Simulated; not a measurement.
VRu (Pm-3m): electronic heat capacity from the density of states

Theory: DFT PBE, scalar-relativistic, plane waves, PAW.

Plane waves to 420 eV, a k mesh through Γ of 14×14×14 on the computed 2-atom cell and Gaussian smearing (0.10 eV); collinear spin from starting moments 0.64 0 μB.

Relaxed cell: Pm-3m, a = 3.008 Å, b = 3.008 Å, c = 3.008 Å, α = 90.00°, β = 90.00°, γ = 90.00°, 2 atoms in the primitive cell. Whether it is the stable form of this composition wasn't checked.

The density of states at the Fermi level is 2.750 states/eV in the cell of 2 atoms (1 formula unit; both spins, tetrahedra on a 21×21×21 mesh). The run ends with a moment of 0.59 μB a cell (largest on a site 0.58 μB), and the figure is for this state; a paramagnetic sample can have a quite different one. Another magnetic order, if the compound takes it, can change N(E_F) and the shape of the cell a good deal.

Question: What Sommerfeld coefficient does this give?

Answer: Per formula unit N(E_F) = 2.750 states/eV. γ = (π²/3) k_B² N(E_F) N_A = 2.357 mJ/(mol K²) per state/eV, so γ = 6.5 mJ/(mol K²), a mole of formula units. This is the bare band result: a measured γ of the same phase and magnetic order is as a rule larger by a factor 1 + λ from phonons and spin fluctuations. N(E_F) at one energy is sensitive to the mesh where the density of states has sharp peaks.

Only this magnetic start was tried.

Cost: 1 run of about 0.53 core-minutes, on Arm Neoverse V1 (shared hosts).